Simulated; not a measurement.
# InAs (P6_3mc): settings compared

Aim: see how the results for InAs move with the level of theory and the settings. Levels: PBEsol, PBE. Tasks: relaxation of cell and atoms, single point.

Everything below comes from runs of the program. Logs are shortened: lines on timing, memory, paths and dates and some standing lists are left out, and cuts for length are marked.

## 1. The structure

Symmetry: P6_3mc, No. 186, hexagonal system. Conventional cell: a = 4.311 Å, b = 4.311 Å, c = 7.089 Å, α = 90.00°, β = 90.00°, γ = 120.00°. In (site symmetry 3m) is surrounded by 4 As at 2.64 to 2.65 Å. Around As (site symmetry 3m) lie 4 In at 2.64 to 2.65 Å.

Measurements of this composition are mostly on another form, of space group No. 216.

## 2. Relaxation of cell and atoms, PBEsol

input.yaml reads:

```yaml
crystal:
  lattice:
    - [4.3113997005, 0.0, 0.0]
    - [-2.1556998503, 3.7337816665, 0.0]
    - [0.0, 0.0, 7.08878558]
  atoms:
    - { symbol: In, position: [0.3333333333, 0.6666666667, 0.00058814] }
    - { symbol: In, position: [0.6666666667, 0.3333333333, 0.50058814] }
    - { symbol: As, position: [0.3333333333, 0.6666666667, 0.37491186] }
    - { symbol: As, position: [0.6666666667, 0.3333333333, 0.87491186] }
hamiltonian:
  xc: pbesol
  pseudopotentials: { kind: paw }
kpoints:
  mp_grid: { grid: [7, 7, 4] }
scf:
  occupations: { method: fermi_dirac, width: 0.05 }
output:
  forces: true
  stress: true
relax:
  f_tol: 0.01
  max_steps: 40
  cell: { stress_tol: 0.05 }
```

Potentials or basis: built-in PAW.

The run is started by

```console
$ dft run input.yaml --threads 2 --pin off --max-ram 5632MiB --backend cpu --events-out ev --progress --plain --runs-dir out
```

The log of the run:

```text
Warning: RAYON_NUM_THREADS=2 ignored (pool sized by the plan → 2); use --threads N
Engine: dft, x86_64-unknown-linux-gnu
Pseudopotentials: kind: paw
Pseudopotential: In, paw, valence charge 13, recommended cutoff 420 eV (normal), In.paw
Pseudopotential: As, paw, valence charge 15, recommended cutoff 420 eV (normal), As.paw
Functional definition: PBEsol
  exchange = pbesol_x
  correlation = pbesol_c
Crystal: 4 atoms, lattice volume = 114.114 Å³
Basis set: ecut = 420 eV, 2237 PW (Γ), exchange–correlation on 60×60×96 points (8 copies of the dense FFT grid, shifted against one another)
Bands: 34, of which v1, the nominal top of the filled ones, is band 28 counted from 1 (27 counted from 0)
Symmetry: 12 space group operations
Space group: P63mc (ITA 186), of the structure as read, at distance tolerance 4.9e-5 Å
k-points: 24 of 196 (time reversal used)
Non-local potential: In, projectors of the file, l = 0: 2, l = 1: 2, l = 2: 2, l = 3: 2
Non-local potential: As, projectors of the file, l = 0: 2, l = 1: 2, l = 2: 3, l = 3: 1
PAW form: soft (Blöchl's): semilocal exchange-correlation on the pseudo side does not see the compensation charge
PAW frozen core: In, regenerated for the run's functional, and the local potential with it (the file was generated under x = pbe(κ = 0.804, μ = 0.2195149727645171), c = pbe(β = 0.06672455060314922))
PAW frozen core: As, regenerated for the run's functional, and the local potential with it (the file was generated under x = pbe(κ = 0.804, μ = 0.2195149727645171), c = pbe(β = 0.06672455060314922))
PAW one-centre angular grid: In, 590 points (default); XC on 64 Gauss nodes
PAW one-centre angular grid: As, 590 points (default); XC on 64 Gauss nodes
Initial density: superposition of atomic densities (neutral atoms: chi_scale 0, normalization atom), corrected by the library's trained network
Initial wavefunctions: pseudopotential atomic-orbital guess
Functional: x = pbesol(κ = 0.804, μ = 0.12345679012345678), c = pbesol(β = 0.046)
SCF iter   1: F=—  HF=-20677.629122 eV  |F-HF|=—  |Δ(HF+E_count)|=         —  Δρ=4.18e-3  dr2=3.29e-2  ethr=1.77e-3  ⟨swp⟩=6.3  Hψ=3337  notcnv=0
preconditioner: auto → Resta (q_TF=auto, 2.423 Å⁻¹)  ε∞=3.3  [insulator: Δε(μ)=0.539 eV  Ē_g=13.764 eV  σ=0.050 eV  W_gap=0.60  n_scr=22 (ndim 8)  ℏωp=20.9 eV  f_vac=0.106  D(μ)=0.14/eV (n_scr^D=0)  ε∞_Penn≈3.3]
SCF iter   2: F=—  HF=-20677.616872 eV  |F-HF|=—  |Δ(HF+E_count)|=   1.23e-2  Δρ=1.94e-3  dr2=6.27e-3  ethr=5.87e-5  ⟨swp⟩=2.6  Hψ=1550  notcnv=0  defer=27
SCF iter   3: F=—  HF=-20677.615452 eV  |F-HF|=—  |Δ(HF+E_count)|=   1.42e-3  Δρ=5.34e-4  dr2=5.17e-4  ethr=1.12e-5  ⟨swp⟩=2.0  Hψ=1221  notcnv=0  defer=27
SCF iter   4: F=—  HF=-20677.615483 eV  |F-HF|=—  |Δ(HF+E_count)|=   3.14e-5  Δρ=2.57e-4  dr2=1.04e-4  ethr=9.23e-7  ⟨swp⟩=2.8  Hψ=1371  notcnv=0  defer=27
SCF iter   5: F=—  HF=-20677.615562 eV  |F-HF|=—  |Δ(HF+E_count)|=   7.89e-5  Δρ=6.72e-5  dr2=5.30e-6  ethr=1.86e-7  ⟨swp⟩=3.0  Hψ=1461  notcnv=0  defer=27
SCF iter   6: F=—  HF=-20677.615569 eV  |F-HF|=—  |Δ(HF+E_count)|=   6.95e-6  Δρ=5.38e-5  dr2=2.25e-6  ethr=9.47e-9  ⟨swp⟩=2.0  Hψ=1461  notcnv=0  defer=27
SCF iter   7: F=—  HF=-20677.615567 eV  |F-HF|=—  |Δ(HF+E_count)|=   1.92e-6  Δρ=1.31e-5  dr2=1.75e-7  ethr=4.02e-9  ⟨swp⟩=2.0  Hψ=1398  notcnv=0  defer=27
SCF iter   8: F=-20677.615567 eV  HF=-20677.615567 eV  |F-HF|=1.01e-8  |Δ(HF+E_count)|=   1.22e-7  Δρ=1.58e-6  dr2=4.79e-9  ethr=1.79e-10  ⟨swp⟩=4.1  Hψ=2890  notcnv=0
SCF 1 converged in 8 iterations: F = -20677.615567 eV  dr2 = 4.79e-9
[... 30 lines left out ...]
SCF iter   2: F=—  HF=-20677.618254 eV  |F-HF|=—  |Δ(HF+E_count)|=   5.66e-6  Δρ=1.15e-5  dr2=1.38e-7  ethr=5.21e-10  ⟨swp⟩=2.0  Hψ=1489  notcnv=0
SCF iter   3: F=—  HF=-20677.618254 eV  |F-HF|=—  |Δ(HF+E_count)|=   9.38e-8  Δρ=4.02e-6  dr2=3.25e-8  ethr=2.46e-10  ⟨swp⟩=2.2  Hψ=1042  notcnv=0
SCF iter   4: F=—  HF=-20677.618254 eV  |F-HF|=—  |Δ(HF+E_count)|=   3.54e-8  Δρ=1.29e-6  dr2=2.97e-9  ethr=5.80e-11  ⟨swp⟩=2.0  Hψ=1489  notcnv=0
SCF iter   5: F=—  HF=-20677.618254 eV  |F-HF|=—  |Δ(HF+E_count)|=   3.29e-9  Δρ=5.20e-7  dr2=2.65e-10  ethr=5.30e-12  ⟨swp⟩=2.0  Hψ=1489  notcnv=0
SCF iter   6: F=-20677.618254 eV  HF=-20677.618254 eV  |F-HF|=3.64e-12  |Δ(HF+E_count)|=  6.00e-10  Δρ=7.31e-8  dr2=7.95e-12  ethr=1.00e-12  ⟨swp⟩=3.1  Hψ=2862  notcnv=0
SCF 4 converged in 6 iterations: F = -20677.618254 eV  dr2 = 7.95e-12
relax step   4: F+E_penalty+E_count = -20677.61825397 eV  Δ(F+E_penalty+E_count) = +2.657e-4 eV  max|allowed force component| = 7.926e-5 eV/Å  Δτ_max = 0.0000 Å  P = -0.007 GPa  Ω = 112.791 Å³  stress off target by 1.03e-2 GPa  SCF on the basis re-selected at this cell (its energy is not comparable with the rows above)  (6 SCF iters)
basis re-selected at this cell: Δ(F+E_penalty+E_count) = +2.657e-4 eV, ΔP = +0.000 GPa vs the last step (what re-selecting the basis moved, of the pressure what is left beyond the Pulay correction that the steps carried, after the strain that the cell walked since its last selection, with what the two solves' SCF thresholds leave and, on support functions, any second-order correction that the steps lacked; it is no measure of the basis error at this ecutwfc). This SCF's stress stands 1.03e-2 GPa from its target on what of the cell is left free (relax.cell.stress_tol is 5.00e-2 GPa) and its largest allowed force component is 7.93e-5 eV/Å (relax.f_tol is 1.00e-2 eV/Å): within both
SCF converged after 6 iterations
Free energy (F): -20677.618254 eV
Harris-Foulkes:  -20677.618254 eV  (|F-HF|=3.64e-12)
Internal energy: -20677.617075 eV  (E = F + TS)
E sigma→0 (E₀):  -20677.617664 eV
Entropy (-TS):   -0.001179 eV (-0.295 meV/atom)
Fermi energy:    7.518070 eV
--- Per-component energies (eV) ---
  E_band       = -643.867285
  E_kinetic    = 693.482038
  E_local      = -6623.261025  (includes V_loc(G=0)·N_el)
  E_nonlocal   = -599.482930
  E_hartree    = 3194.273836
  E_xc         = -583.619265
  E_vxc        = -357.446708  (∫ρ·V_xc dr)
  E_paw        = -11755.477788  (= ΣΔE_a)
  E_vpaw       = -145.706310  (= ΣTr[D̂ρ^β])
  E_aug_tail   = 0.000068  (compensation charges beyond the density's cutoff)
  E_ewald      = -5005.936671
  E_core_change = 2.404662  (= ΣΔE_core)
  E_smearing   = -0.001179  (= −TS)
  E_closure    = 0.000000  (closes the sum)
  Σ components = -20677.618254   (vs F -20677.618254, Δ=0.00e0)
--- Forces (eV/Å), atoms counted from 1 ---
  atom   1  In     0.00000000     0.00000000    -0.00007923
  atom   2  In    -0.00000000    -0.00000000    -0.00007923
  atom   3  As     0.00000000     0.00000000     0.00007930
  atom   4  As    -0.00000000    -0.00000000     0.00007930
  max |Σ_I F_I| component: 1.38e-7 eV/Å
--- Stress (GPa, compression-positive) ---
       -0.005515       0.000000       0.000000
        0.000000      -0.005515      -0.000000
        0.000000      -0.000000      -0.010282
  P = ⅓ Tr σ = -0.0071 GPa (-0.071 kbar)
--- Relaxed structure (3 steps of the walk, 3 accepted, 1 SCFs on fresh bases) ---
  F+E_penalty+E_count = -20677.61825397 eV   max|allowed force component| = 7.926e-5 eV/Å   (the final SCF, on the basis selected at the relaxed cell)
  cell:  # Å, volume = 112.7912 Å³
    - [4.295874011129266, 2.8763532483301543e-11, -2.853171258318387e-35]
    - [-2.147937005589543, 3.7203360250809165, -6.405276232206641e-34]
    - [-4.69117239751813e-35, -1.2431606853423044e-33, 7.057349142637441]
  atoms:
    - { symbol: In, position: [0.33333333333333326, 0.6666666666666667, 0.0005749564195598353] }
    - { symbol: In, position: [0.6666666666666666, 0.3333333333333333, 0.5005749564195598] }
    - { symbol: As, position: [0.33333333333333326, 0.6666666666666667, 0.37492504358044015] }
    - { symbol: As, position: [0.6666666666666666, 0.3333333333333333, 0.8749250435804401] }
```

Run time: 23 s. Hardware: 2 threads of Intel Xeon at 2.50GHz (Skylake/Cascade Lake), shared host; peak memory 0.43 GiB.

What came out:

| Item | Value |
| --- | --- |
| Free energy | -20677.6183 eV |
| Relaxed volume | 28.20 Å³/atom |
| Relaxed cell | a = 4.296 Å, b = 4.296 Å, c = 7.057 Å, α = 90.00°, β = 90.00°, γ = 120.00° |
| Space group after relaxing (to 0.05 Å) | P6_3mc (No. 186) |
| Energy gained by relaxing | 0.7 meV/atom |
| Ionic steps | 4 |
| Pressure after relaxing | 0.0 GPa |

Step by step:
```csv
step,energy change (eV),largest force (eV/Å),volume (Å³)
1,0.0000,0.0029,114.11
2,-0.0024,0.0004,112.12
3,-0.0030,0.0001,112.79
4,-0.0027,0.0001,112.79
```

Final structure:
```yaml
crystal:
  lattice:
    - [4.29587, 0.00000, 0.00000]
    - [-2.14794, 3.72034, 0.00000]
    - [0.00000, 0.00000, 7.05735]
  atoms:
    - { symbol: In, position: [0.33333, 0.66667, 0.00057] }
    - { symbol: In, position: [0.66667, 0.33333, 0.50057] }
    - { symbol: As, position: [0.33333, 0.66667, 0.37493] }
    - { symbol: As, position: [0.66667, 0.33333, 0.87493] }
```

Caveat: the plane-wave basis is chosen anew once the cell has moved, so the energies of steps on either side of that aren't comparable; the PAW data sets come from PBE, with cores solved anew for the run's functional, which leaves a small shift of forces and pressure.

(Continued in part 2 of 2.)
